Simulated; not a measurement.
**ZrO2 (Cubic zirconia): lattice vibrations and screening**

The task, for ZrO2 (Cubic zirconia): relax the cell, tighten the relaxation for response calculations, compute its response and compute the phonons at Γ and, if it has a gap, its response to an electric field.

The COD entry's cell or inner coordinates are ideal or old and differ from later refinements, so a difference from it is no clean test against experiment.

Method: DFT PBE, scalar-relativistic, plane waves, PAW.

1 further run of the same task is left out (set aside as unsound or not needed).

**1. The starting structure**

It takes space group Fm-3m (No. 225, cubic). The conventional cell has a = 5.070 Å, b = 5.070 Å, c = 5.070 Å, α = 90.00°, β = 90.00°, γ = 90.00°. Around Zr (site symmetry m-3m) lie 8 O at 2.20 Å. O (site symmetry -43m) has 4 Zr at 2.20 Å as nearest neighbours.

Coordinates:

```cif
data_structure
_symmetry_space_group_name_H-M 'P 1'
_symmetry_Int_Tables_number 1
_cell_length_a 3.5850
_cell_length_b 3.5850
_cell_length_c 3.5850
_cell_angle_alpha 60.000
_cell_angle_beta 60.000
_cell_angle_gamma 60.000
_cell_volume 32.58
loop_
_atom_site_label
_atom_site_type_symbol
_atom_site_fract_x
_atom_site_fract_y
_atom_site_fract_z
_atom_site_occupancy
Zr1 Zr 0.00000 0.00000 0.00000 1
O1 O 0.25000 0.25000 0.25000 1
O2 O 0.75000 0.75000 0.75000 1
```

The structure comes from the Crystallography Open Database.

**2. A first look at the start**

input.yaml

```yaml
crystal:
  lattice:
    - [0.0, 2.535, 2.535]
    - [2.535, 0.0, 2.535]
    - [2.535, 2.535, 0.0]
  atoms:
    - { symbol: Zr, position: [0.0, 0.0, 0.0] }
    - { symbol: O, position: [0.25, 0.25, 0.25] }
    - { symbol: O, position: [0.75, 0.75, 0.75] }
basis:
  ecutwfc: 240.0
kpoints:
  mp_grid: { grid: [6, 6, 6] }
hamiltonian:
  xc: pbe
scf:
  occupations: { method: gaussian, width: 0.1 }
output:
  forces: true
  stress: true
  eigenvalues: true
```

Command:

```sh
dft run input.yaml --threads 1 --pin off --max-ram 2560MiB --backend cpu --events-out ev --progress --plain --runs-dir out
```

The log of the run, shortened:

```text
[...]
SCF converged after 7 iterations
Free energy (F): -5318.740311 eV
[...]
E sigma→0 (E₀):  -5318.740311 eV
Fermi energy:    14.129294 eV
[...]
--- Forces (eV/Å), atoms counted from 1 ---
  atom   1  Zr    -0.00000000     0.00000000     0.00000000
  atom   2  O     -0.00000000    -0.00000000     0.00000000
  atom   3  O      0.00000000    -0.00000000     0.00000000
[...]
--- Stress (GPa, compression-positive) ---
        2.355899       0.000000       0.000000
        0.000000       2.355899      -0.000000
        0.000000      -0.000000       2.355899
  P = ⅓ Tr σ = 2.3559 GPa (23.559 kbar)
--- Band table (eV; the first three rows and the last of 16) ---
  k-point 0: bands = ["-35.8187", "-13.5893", "-13.5893", "-13.5893", "-6.2669", "-3.7280", "7.1155", "7.1155", "7.1155", "11.7720", "11.7720", "11.7720", "15.7260", "15.7260", "18.8665", "21.7575"]
[...]
```

Wall time 0.49 s (1 thread of Intel Xeon 6975P-C (Granite Rapids), shared host); peak memory 0.32 GiB.

From the probe: pressure 2.4 GPa, largest force 0.00 eV/Å, gap on this mesh 3.19 eV. The cutoff lies under the recommended one, so pressure and forces carry a basis error. By this gap the next run takes a mesh of 8×8×8 and a smearing of 0.02 eV.

**3. The relaxation**

Changes to input.yaml since step 2:

```diff
@@ -12,3 +12,3 @@
 kpoints:
-  mp_grid: { grid: [6, 6, 6] }
+  mp_grid: { grid: [8, 8, 8] }
 hamiltonian:
@@ -16,3 +16,3 @@
 scf:
-  occupations: { method: gaussian, width: 0.1 }
+  occupations: { method: gaussian, width: 0.02 }
 output:
@@ -21 +21,6 @@
   eigenvalues: true
+relax:
+  adjacent_minimum: "off"
+  f_tol: 0.005
+  max_steps: 80
+  cell: { stress_tol: 0.05 }
```

Command:

```sh
dft run input.yaml --threads 1 --pin off --max-ram 2560MiB --backend cpu --events-out ev --progress --plain --runs-dir out
```

The log of the run:

```text
Warning: basis.ecutwfc = 240 eV is below the records' recommended 420 eV, and the density's cutoff is lower with it unless basis.ecutrho_ratio is high enough to keep the records' density cutoff: compare with a run at a higher cutoff
Warning: RAYON_NUM_THREADS=1 ignored (pool sized by the plan → 1); use --threads N
Engine: dft, x86_64-unknown-linux-gnu
Pseudopotentials: kind: paw
Pseudopotential: Zr, paw, valence charge 12, recommended cutoff 420 eV (normal), Zr.paw
Pseudopotential: O, paw, valence charge 6, recommended cutoff 420 eV (normal), O.paw
Functional definition: PBE
  parameter kappa = 0.804
  parameter beta = 0.06672455060314922
  exchange = pbe_x(kappa = kappa, mu = beta*pi^2/3)
  correlation = pbe_c(beta = beta)
Crystal: 3 atoms, lattice volume = 32.581 Å³
Basis set: ecut = 240 eV, 283 PW (Γ), exchange–correlation on 40×40×40 points (8 copies of the dense FFT grid, shifted against one another)
Bands: 16, of which v1, the nominal top of the filled ones, is band 12 counted from 1 (11 counted from 0)
Symmetry: 48 space group operations
Space group: Fm-3m (ITA 225), of the structure as read, at distance tolerance 3.2e-5 Å
k-points: 29 of 512
Non-local potential: Zr, projectors of the file, l = 0: 3, l = 1: 2, l = 2: 2, l = 3: 2
Non-local potential: O, projectors of the file, l = 0: 2, l = 1: 2, l = 2: 1
PAW form: soft (Blöchl's): semilocal exchange-correlation on the pseudo side does not see the compensation charge
PAW one-centre angular grid: Zr, 590 points (default); XC on 64 Gauss nodes
PAW one-centre angular grid: O, 110 points (default); XC on 64 Gauss nodes
Initial density: superposition of atomic densities (neutral atoms: chi_scale 0, normalization atom), corrected by the library's trained network
Initial wavefunctions: pseudopotential atomic-orbital guess
Functional: x = pbe(κ = 0.804, μ = 0.2195149727645171), c = pbe(β = 0.06672455060314922)
SCF iter   1: F=—  HF=-5318.816777 eV  |F-HF|=—  |Δ(HF+E_count)|=         —  Δρ=7.31e-2  dr2=6.00e-1  ethr=1.77e-3  ⟨swp⟩=5.7  Hψ=2059  notcnv=0
preconditioner: auto → none  [insulator: Δε(μ)=2.778 eV  Ē_g=17.233 eV  σ=0.020 eV  W_gap=1.00  n_scr=14 (ndim 8)  ℏωp=30.5 eV  f_vac=0.025  D(μ)=0.00/eV (n_scr^D=0)  ε∞_Penn≈4.1]
SCF iter   2: F=—  HF=-5318.727966 eV  |F-HF|=—  |Δ(HF+E_count)|=   8.88e-2  Δρ=3.25e-2  dr2=2.81e-1  ethr=1.77e-3  ⟨swp⟩=2.0  Hψ=1043  notcnv=0
SCF iter   3: F=—  HF=-5318.675207 eV  |F-HF|=—  |Δ(HF+E_count)|=   5.28e-2  Δρ=1.73e-2  dr2=1.76e-2  ethr=1.17e-3  ⟨swp⟩=2.0  Hψ=751  notcnv=0
SCF iter   4: F=—  HF=-5318.680497 eV  |F-HF|=—  |Δ(HF+E_count)|=   5.29e-3  Δρ=3.56e-3  dr2=7.37e-4  ethr=7.32e-5  ⟨swp⟩=2.0  Hψ=759  notcnv=0
SCF iter   5: F=—  HF=-5318.681195 eV  |F-HF|=—  |Δ(HF+E_count)|=   6.98e-4  Δρ=3.57e-4  dr2=1.13e-5  ethr=3.07e-6  ⟨swp⟩=2.8  Hψ=727  notcnv=0
SCF iter   6: F=—  HF=-5318.680347 eV  |F-HF|=—  |Δ(HF+E_count)|=   8.49e-4  Δρ=6.15e-5  dr2=6.94e-7  ethr=4.70e-8  ⟨swp⟩=2.0  Hψ=812  notcnv=0
SCF iter   7: F=-5318.680346 eV  HF=-5318.680346 eV  |F-HF|=1.09e-9  |Δ(HF+E_count)|=   1.28e-7  Δρ=1.42e-5  dr2=2.34e-8  ethr=4.17e-10  ⟨swp⟩=5.0  Hψ=1972  notcnv=0
SCF 1 converged in 7 iterations: F = -5318.680346 eV  dr2 = 2.34e-8
relax step   1: F+E_penalty+E_count = -5318.68034644 eV  Δ(F+E_penalty+E_count) = +0.000e0 eV  max|allowed force component| = 5.782e-18 eV/Å  Δτ_max = 0.0000 Å  P = +2.568 GPa  Ω = 32.581 Å³  (7 SCF iters, dr2 threshold 1.00e-7 eV, accepted)
Crystal: 3 atoms, lattice volume = 32.962 Å³
Initial density: handed on by an earlier stage of this run
Initial wavefunctions: those handed on with the density
iter 1 solved again at ethr=1.39e-5 eV; its pass at ethr=3.10e-3 eV (dr2=3.33e-3 eV) is discarded
SCF iter   1: F=—  HF=-5318.436248 eV  |F-HF|=—  |Δ(HF+E_count)|=         —  Δρ=3.80e-3  dr2=2.95e-3  ethr=1.39e-5  ⟨swp⟩=1.0  Hψ=2564  notcnv=0
preconditioner: auto → none  [insulator: Δε(μ)=3.127 eV  Ē_g=17.280 eV  σ=0.020 eV  W_gap=1.00  n_scr=14 (ndim 8)  ℏωp=30.3 eV  f_vac=0.028  D(μ)=0.00/eV (n_scr^D=0)  ε∞_Penn≈4.1]
SCF iter   2: F=—  HF=-5318.435681 eV  |F-HF|=—  |Δ(HF+E_count)|=   5.67e-4  Δρ=1.88e-3  dr2=1.18e-3  ethr=1.23e-5  ⟨swp⟩=2.0  Hψ=812  notcnv=0
SCF iter   3: F=—  HF=-5318.435401 eV  |F-HF|=—  |Δ(HF+E_count)|=   2.80e-4  Δρ=5.75e-4  dr2=4.01e-5  ethr=4.93e-6  ⟨swp⟩=2.0  Hψ=730  notcnv=0
SCF iter   4: F=—  HF=-5318.434548 eV  |F-HF|=—  |Δ(HF+E_count)|=   8.53e-4  Δρ=1.54e-4  dr2=1.90e-6  ethr=1.67e-7  ⟨swp⟩=2.0  Hψ=783  notcnv=0
SCF iter   5: F=-5318.434551 eV  HF=-5318.434551 eV  |F-HF|=5.19e-9  |Δ(HF+E_count)|=   2.82e-6  Δρ=2.33e-5  dr2=7.57e-8  ethr=1.25e-9  ⟨swp⟩=5.0  Hψ=2012  notcnv=0
SCF 2 converged in 5 iterations: F = -5318.434551 eV  dr2 = 7.57e-8
relax step   2: F+E_penalty+E_count = -5318.43455096 eV  Δ(F+E_penalty+E_count) = +2.458e-1 eV  max|allowed force component| = 5.782e-18 eV/Å  Δτ_max = 0.0000 Å  P = -4.483 GPa  Ω = 32.962 Å³  energy of the carried Pulay correction = -2.435e-1 eV  (5 SCF iters, dr2 threshold 3.00e-7 eV, rejected (line search))
Crystal: 3 atoms, lattice volume = 32.719 Å³
iter 1 solved again at ethr=5.58e-6 eV; its pass at ethr=3.10e-3 eV (dr2=1.34e-3 eV) is discarded
SCF iter   1: F=—  HF=-5318.594300 eV  |F-HF|=—  |Δ(HF+E_count)|=         —  Δρ=2.44e-3  dr2=1.19e-3  ethr=5.58e-6  ⟨swp⟩=1.0  Hψ=2548  notcnv=0
preconditioner: auto → none  [insulator: Δε(μ)=3.207 eV  Ē_g=17.353 eV  σ=0.020 eV  W_gap=1.00  n_scr=14 (ndim 8)  ℏωp=30.4 eV  f_vac=0.028  D(μ)=0.00/eV (n_scr^D=0)  ε∞_Penn≈4.1]
SCF iter   2: F=—  HF=-5318.594063 eV  |F-HF|=—  |Δ(HF+E_count)|=   2.36e-4  Δρ=1.19e-3  dr2=4.74e-4  ethr=4.97e-6  ⟨swp⟩=2.0  Hψ=797  notcnv=0
SCF iter   3: F=—  HF=-5318.593951 eV  |F-HF|=—  |Δ(HF+E_count)|=   1.12e-4  Δρ=3.67e-4  dr2=1.58e-5  ethr=1.98e-6  ⟨swp⟩=2.0  Hψ=625  notcnv=0
SCF iter   4: F=—  HF=-5318.593093 eV  |F-HF|=—  |Δ(HF+E_count)|=   8.58e-4  Δρ=1.02e-4  dr2=8.37e-7  ethr=6.57e-8  ⟨swp⟩=2.0  Hψ=783  notcnv=0
SCF iter   5: F=—  HF=-5318.593092 eV  |F-HF|=—  |Δ(HF+E_count)|=   1.12e-6  Δρ=1.14e-5  dr2=1.74e-8  ethr=3.49e-9  ⟨swp⟩=2.6  Hψ=715  notcnv=0
SCF iter   6: F=—  HF=-5318.593092 eV  |F-HF|=—  |Δ(HF+E_count)|=   1.48e-8  Δρ=4.13e-6  dr2=1.73e-9  ethr=7.24e-11  ⟨swp⟩=2.0  Hψ=696  notcnv=0
SCF iter   7: F=-5318.593092 eV  HF=-5318.593092 eV  |F-HF|=3.64e-12  |Δ(HF+E_count)|=   1.09e-9  Δρ=1.19e-7  dr2=1.99e-12  ethr=1.00e-12  ⟨swp⟩=4.2  Hψ=2196  notcnv=0
SCF 3 converged in 7 iterations: F = -5318.593092 eV  dr2 = 1.99e-12
relax step   3: F+E_penalty+E_count = -5318.59309233 eV  Δ(F+E_penalty+E_count) = +8.725e-2 eV  max|allowed force component| = 9.059e-18 eV/Å  Δτ_max = 0.0000 Å  P = -0.005 GPa  Ω = 32.719 Å³  energy of the carried Pulay correction = -8.835e-2 eV  (7 SCF iters, accepted)
[... from here on, the SCF cycles and remarks between the steps are left out ...]
relax step   4: F+E_penalty+E_count = -5318.68940590 eV  Δ(F+E_penalty+E_count) = -9.631e-2 eV  max|allowed force component| = 1.002e-17 eV/Å  Δτ_max = 0.0000 Å  P = +1.804 GPa  Ω = 32.719 Å³  stress off target by 1.80e0 GPa  SCF on the basis re-selected at this cell (its energy is not comparable with the rows above)  (7 SCF iters)
relax step   5: F+E_penalty+E_count = -5318.62783570 eV  Δ(F+E_penalty+E_count) = +6.157e-2 eV  max|allowed force component| = 8.095e-18 eV/Å  Δτ_max = 0.0000 Å  P = +0.636 GPa  Ω = 32.816 Å³  energy of the carried Pulay correction = -6.231e-2 eV  (4 SCF iters, dr2 threshold 3.00e-7 eV, accepted)
relax step   6: F+E_penalty+E_count = -5318.59373038 eV  Δ(F+E_penalty+E_count) = +3.411e-2 eV  max|allowed force component| = 2.602e-18 eV/Å  Δτ_max = 0.0000 Å  P = +0.003 GPa  Ω = 32.869 Å³  energy of the carried Pulay correction = -9.652e-2 eV  (4 SCF iters, dr2 threshold 3.00e-7 eV, accepted)
relax step   7: F+E_penalty+E_count = -5318.69025698 eV  Δ(F+E_penalty+E_count) = -9.653e-2 eV  max|allowed force component| = 6.939e-18 eV/Å  Δτ_max = 0.0000 Å  P = +0.889 GPa  Ω = 32.869 Å³  stress off target by 8.89e-1 GPa  SCF on the basis re-selected at this cell (its energy is not comparable with the rows above)  (7 SCF iters)
relax step   8: F+E_penalty+E_count = -5318.63180797 eV  Δ(F+E_penalty+E_count) = +5.845e-2 eV  max|allowed force component| = 7.999e-18 eV/Å  Δτ_max = 0.0000 Å  P = -0.192 GPa  Ω = 32.960 Å³  energy of the carried Pulay correction = -5.865e-2 eV  (4 SCF iters, dr2 threshold 3.00e-7 eV, accepted)
relax step   9: F+E_penalty+E_count = -5318.64226115 eV  Δ(F+E_penalty+E_count) = -1.045e-2 eV  max|allowed force component| = 7.903e-18 eV/Å  Δτ_max = 0.0000 Å  P = -0.001 GPa  Ω = 32.944 Å³  energy of the carried Pulay correction = -4.820e-2 eV  (3 SCF iters, dr2 threshold 9.20e-8 eV, accepted)
relax step  10: F+E_penalty+E_count = -5318.70867041 eV  Δ(F+E_penalty+E_count) = -6.641e-2 eV  max|allowed force component| = 9.926e-18 eV/Å  Δτ_max = 0.0000 Å  P = +0.363 GPa  Ω = 32.944 Å³  stress off target by 3.63e-1 GPa  SCF on the basis re-selected at this cell (its energy is not comparable with the rows above)  (7 SCF iters)
relax step  11: F+E_penalty+E_count = -5318.68894029 eV  Δ(F+E_penalty+E_count) = +1.973e-2 eV  max|allowed force component| = 8.384e-18 eV/Å  Δτ_max = 0.0000 Å  P = +0.006 GPa  Ω = 32.975 Å³  energy of the carried Pulay correction = -1.977e-2 eV  (3 SCF iters, dr2 threshold 3.00e-7 eV, accepted)
relax step  12: F+E_penalty+E_count = -5318.68894042 eV  Δ(F+E_penalty+E_count) = -1.242e-7 eV  max|allowed force component| = 4.433e-18 eV/Å  Δτ_max = 0.0000 Å  P = +0.205 GPa  Ω = 32.975 Å³  stress off target by 2.05e-1 GPa  SCF on the basis re-selected at this cell (its energy is not comparable with the rows above)  (6 SCF iters)
relax step  13: F+E_penalty+E_count = -5318.67756134 eV  Δ(F+E_penalty+E_count) = +1.138e-2 eV  max|allowed force component| = 8.095e-18 eV/Å  Δτ_max = 0.0000 Å  P = -0.003 GPa  Ω = 32.993 Å³  energy of the carried Pulay correction = -1.139e-2 eV  (4 SCF iters, dr2 threshold 1.05e-7 eV, accepted)
relax step  14: F+E_penalty+E_count = -5318.67756134 eV  Δ(F+E_penalty+E_count) = -8.004e-10 eV  max|allowed force component| = 7.710e-18 eV/Å  Δτ_max = 0.0000 Å  P = +0.115 GPa  Ω = 32.993 Å³  stress off target by 1.15e-1 GPa  SCF on the basis re-selected at this cell (its energy is not comparable with the rows above)  (8 SCF iters)
relax step  15: F+E_penalty+E_count = -5318.67123674 eV  Δ(F+E_penalty+E_count) = +6.325e-3 eV  max|allowed force component| = 5.397e-18 eV/Å  Δτ_max = 0.0000 Å  P = +0.000 GPa  Ω = 33.003 Å³  energy of the carried Pulay correction = -6.328e-3 eV  (4 SCF iters, dr2 threshold 3.32e-8 eV, accepted)
relax step  16: F+E_penalty+E_count = -5318.67123674 eV  Δ(F+E_penalty+E_count) = -9.695e-10 eV  max|allowed force component| = 9.155e-18 eV/Å  Δτ_max = 0.0000 Å  P = +0.066 GPa  Ω = 33.003 Å³  stress off target by 6.62e-2 GPa  SCF on the basis re-selected at this cell (its energy is not comparable with the rows above)  (9 SCF iters)
relax step  17: F+E_penalty+E_count = -5318.66759805 eV  Δ(F+E_penalty+E_count) = +3.639e-3 eV  max|allowed force component| = 1.927e-18 eV/Å  Δτ_max = 0.0000 Å  P = -0.000 GPa  Ω = 33.008 Å³  energy of the carried Pulay correction = -3.640e-3 eV  (4 SCF iters, dr2 threshold 1.10e-8 eV, accepted)
iter 1 solved again at ethr=5.41e-8 eV; its pass at ethr=3.10e-3 eV (dr2=1.30e-5 eV) is discarded
SCF iter   1: F=—  HF=-5318.668425 eV  |F-HF|=—  |Δ(HF+E_count)|=         —  Δρ=3.54e-5  dr2=1.29e-7  ethr=5.41e-8  ⟨swp⟩=3.1  Hψ=3278  notcnv=0
preconditioner: auto → none  [insulator: Δε(μ)=3.132 eV  Ē_g=17.279 eV  σ=0.020 eV  W_gap=1.00  n_scr=14 (ndim 8)  ℏωp=30.3 eV  f_vac=0.028  D(μ)=0.00/eV (n_scr^D=0)  ε∞_Penn≈4.1]
SCF iter   2: F=—  HF=-5318.667598 eV  |F-HF|=—  |Δ(HF+E_count)|=   8.27e-4  Δρ=2.76e-5  dr2=1.11e-7  ethr=5.36e-10  ⟨swp⟩=2.8  Hψ=887  notcnv=0
SCF iter   3: F=—  HF=-5318.667598 eV  |F-HF|=—  |Δ(HF+E_count)|=   1.46e-8  Δρ=1.46e-5  dr2=1.95e-8  ethr=4.64e-10  ⟨swp⟩=2.3  Hψ=603  notcnv=0
SCF iter   4: F=—  HF=-5318.667598 eV  |F-HF|=—  |Δ(HF+E_count)|=   1.54e-9  Δρ=1.20e-5  dr2=1.35e-8  ethr=8.13e-11  ⟨swp⟩=1.0  Hψ=464  notcnv=0
SCF iter   5: F=—  HF=-5318.667598 eV  |F-HF|=—  |Δ(HF+E_count)|=   2.49e-9  Δρ=5.62e-6  dr2=3.19e-9  ethr=5.61e-11  ⟨swp⟩=2.0  Hψ=689  notcnv=0
SCF iter   6: F=—  HF=-5318.667598 eV  |F-HF|=—  |Δ(HF+E_count)|=  1.00e-10  Δρ=4.20e-6  dr2=1.69e-9  ethr=1.33e-11  ⟨swp⟩=1.0  Hψ=464  notcnv=0
SCF iter   7: F=—  HF=-5318.667598 eV  |F-HF|=—  |Δ(HF+E_count)|=  2.11e-10  Δρ=2.58e-6  dr2=6.24e-10  ethr=7.06e-12  ⟨swp⟩=1.0  Hψ=464  notcnv=0
SCF iter   8: F=—  HF=-5318.667598 eV  |F-HF|=—  |Δ(HF+E_count)|=  9.82e-11  Δρ=1.53e-6  dr2=2.20e-10  ethr=2.60e-12  ⟨swp⟩=1.0  Hψ=464  notcnv=0
SCF iter   9: F=—  HF=-5318.667598 eV  |F-HF|=—  |Δ(HF+E_count)|=  4.18e-11  Δρ=7.70e-7  dr2=5.53e-11  ethr=1.00e-12  ⟨swp⟩=1.0  Hψ=464  notcnv=0
SCF iter  10: F=-5318.667598 eV  HF=-5318.667598 eV  |F-HF|=0.00e0  |Δ(HF+E_count)|=  1.46e-11  Δρ=1.31e-8  dr2=1.82e-14  ethr=1.00e-12  ⟨swp⟩=5.0  Hψ=1747  notcnv=0
SCF 18 converged in 10 iterations: F = -5318.667598 eV  dr2 = 1.82e-14
relax step  18: F+E_penalty+E_count = -5318.66759805 eV  Δ(F+E_penalty+E_count) = -1.743e-9 eV  max|allowed force component| = 6.553e-18 eV/Å  Δτ_max = 0.0000 Å  P = +0.038 GPa  Ω = 33.008 Å³  stress off target by 3.82e-2 GPa  SCF on the basis re-selected at this cell (its energy is not comparable with the rows above)  (10 SCF iters)
basis re-selected at this cell: Δ(F+E_penalty+E_count) = -1.743e-9 eV, ΔP = +0.038 GPa vs the last step (what re-selecting the basis moved, of the pressure what is left beyond the Pulay correction that the steps carried, after the strain that the cell walked since its last selection, with what the two solves' SCF thresholds leave and, on support functions, any second-order correction that the steps lacked; it is no measure of the basis error at this ecutwfc). This SCF's stress stands 3.82e-2 GPa from its target on what of the cell is left free (relax.cell.stress_tol is 5.00e-2 GPa) and its largest allowed force component is 6.55e-18 eV/Å (relax.f_tol is 5.00e-3 eV/Å): within both
SCF converged after 10 iterations
Free energy (F): -5318.667598 eV
Harris-Foulkes:  -5318.667598 eV  (|F-HF|=0.00e0)
Internal energy: -5318.667598 eV  (E = F + TS)
E sigma→0 (E₀):  -5318.667598 eV
Fermi energy:    13.912378 eV
--- Per-component energies (eV) ---
  E_band       = -63.083169
  E_kinetic    = 704.099299
  E_local      = -1130.560557  (includes V_loc(G=0)·N_el)
  E_nonlocal   = 154.157429
  E_hartree    = 371.066630
  E_xc         = -317.236918
  E_vxc        = -389.689569  (∫ρ·V_xc dr)
  E_paw        = -3262.466549  (= ΣΔE_a)
  E_vpaw       = -143.249402  (= ΣTr[D̂ρ^β])
  E_aug_tail   = 0.026372  (compensation charges beyond the density's cutoff)
  E_ewald      = -1837.753303
  E_smearing   = -0.000000  (= −TS)
  E_closure    = 0.000000  (closes the sum)
  Σ components = -5318.667598   (vs F -5318.667598, Δ=0.00e0)
--- Forces (eV/Å), atoms counted from 1 ---
  atom   1  Zr     0.00000000     0.00000000    -0.00000000
  atom   2  O     -0.00000000     0.00000000    -0.00000000
  atom   3  O      0.00000000    -0.00000000     0.00000000
  max |Σ_I F_I| component: 2.89e-18 eV/Å
--- Stress (GPa, compression-positive) ---
        0.038181      -0.000000      -0.000000
       -0.000000       0.038181      -0.000000
       -0.000000      -0.000000       0.038181
  P = ⅓ Tr σ = 0.0382 GPa (0.382 kbar)
--- Band table (eV; the first three rows and the last of 29) ---
  k-point 0: bands = ["-36.0948", "-13.8614", "-13.8614", "-13.8614", "-6.4240", "-3.9330", "6.9919", "6.9919", "6.9919", "11.5792", "11.5792", "11.5792", "15.4784", "15.4784", "18.5547", "21.3932"]
  k-point 1: bands = ["-36.0873", "-13.9742", "-13.8689", "-13.8689", "-6.2061", "-4.0878", "7.1431", "7.1431", "7.3136", "11.3590", "11.3653", "11.3653", "15.7506", "15.7506", "19.0544", "20.8952"]
  k-point 2: bands = ["-36.0734", "-14.2355", "-13.9036", "-13.9036", "-5.7476", "-4.3660", "7.4353", "7.4353", "8.2588", "10.4761", "10.8612", "10.8612", "16.1471", "16.1471", "18.8908", "20.7424"]
  k-point 28: bands = ["-36.0309", "-14.3382", "-14.3382", "-14.0371", "-4.7101", "-4.7101", "7.3784", "7.4517", "9.8289", "9.8289", "10.8478", "12.0228", "16.5610", "16.6982", "18.3163", "18.3163"]
--- Relaxed structure (11 steps of the walk, 10 accepted, 7 SCFs on fresh bases) ---
  F+E_penalty+E_count = -5318.66759805 eV   max|allowed force component| = 6.553e-18 eV/Å   (the final SCF, on the basis selected at the relaxed cell)
  cell:  # Å, volume = 33.0082 Å³
    - [-1.868966654543915e-33, 2.5460324415840017, 2.5460324415840017]
    - [2.5460324415840017, -1.0123069996825128e-33, 2.5460324415840017]
    - [2.5460324415840017, 2.5460324415840017, -1.2005970352510234e-33]
  atoms:
    - { symbol: Zr, position: [-1.3480959758608409e-36, 6.478614876540499e-35, 4.7179237325277867e-35] }
    - { symbol: O, position: [0.25, 0.25, 0.25] }
    - { symbol: O, position: [0.7500000000000001, 0.7500000000000001, 0.7500000000000001] }
```

It took 7.8 s on 1 thread of Intel Xeon 6975P-C (Granite Rapids), shared host; peak memory 0.34 GiB.

The steps of the relaxation:

| step | E - E(step 1) (eV/cell) | largest force component (eV/Å) | pressure (GPa) | volume (Å³) |
| --- | --- | --- | --- | --- |
| 1 | 0.0000 | 0.0000 | 2.57 | 32.58 |
| 2 | 0.2458 | 0.0000 | -4.48 | 32.96 |
| 3 | 0.0873 | 0.0000 | -0.01 | 32.72 |
| 4 | -0.0091 | 0.0000 | 1.80 | 32.72 |
| 5 | 0.0525 | 0.0000 | 0.64 | 32.82 |
| 6 | 0.0866 | 0.0000 | 0.00 | 32.87 |
| 7 | -0.0099 | 0.0000 | 0.89 | 32.87 |
| 8 | 0.0485 | 0.0000 | -0.19 | 32.96 |
| 9 | 0.0381 | 0.0000 | 0.00 | 32.94 |
| 10 | -0.0283 | 0.0000 | 0.36 | 32.94 |
| 11 | -0.0086 | 0.0000 | 0.01 | 32.97 |
| 12 | -0.0086 | 0.0000 | 0.20 | 32.97 |
| 13 | 0.0028 | 0.0000 | 0.00 | 32.99 |
| 14 | 0.0028 | 0.0000 | 0.12 | 32.99 |
| 15 | 0.0091 | 0.0000 | 0.00 | 33.00 |
| 16 | 0.0091 | 0.0000 | 0.07 | 33.00 |
| 17 | 0.0127 | 0.0000 | 0.00 | 33.01 |
| 18 | 0.0127 | 0.0000 | 0.04 | 33.01 |

Step 1 is the start. Steps 4, 7, 10, 12, 14, 16, 18 each repeat the geometry before them on a plane-wave basis chosen anew, so the energy can jump there without any move. Step 2 was tried and not accepted. The walk judges its steps with a correction for the finite basis (Pulay term) that this column leaves out, so accepted steps can climb here and lower ones be refused. The cutoff lies under the recommended one, as the log warns, so the cell and pressures carry a basis error.

Lengths and angles in the start's conventional setting:

|  | before | after | change |
| --- | --- | --- | --- |
| a (Å) | 5.070 | 5.092 | +0.4 % |
| b (Å) | 5.070 | 5.092 | +0.4 % |
| c (Å) | 5.070 | 5.092 | +0.4 % |
| volume (Å³/atom) | 10.86 | 11.00 | +1.3 % |
| shortest distance (Å) | 2.195 | 2.205 | +0.4 % |
| space group (0.01 Å) | Fm-3m | Fm-3m | same |

The run keeps the 48 symmetry operations of the start, so it could not have lowered the symmetry.

(Part 1 of 3 ends here.)
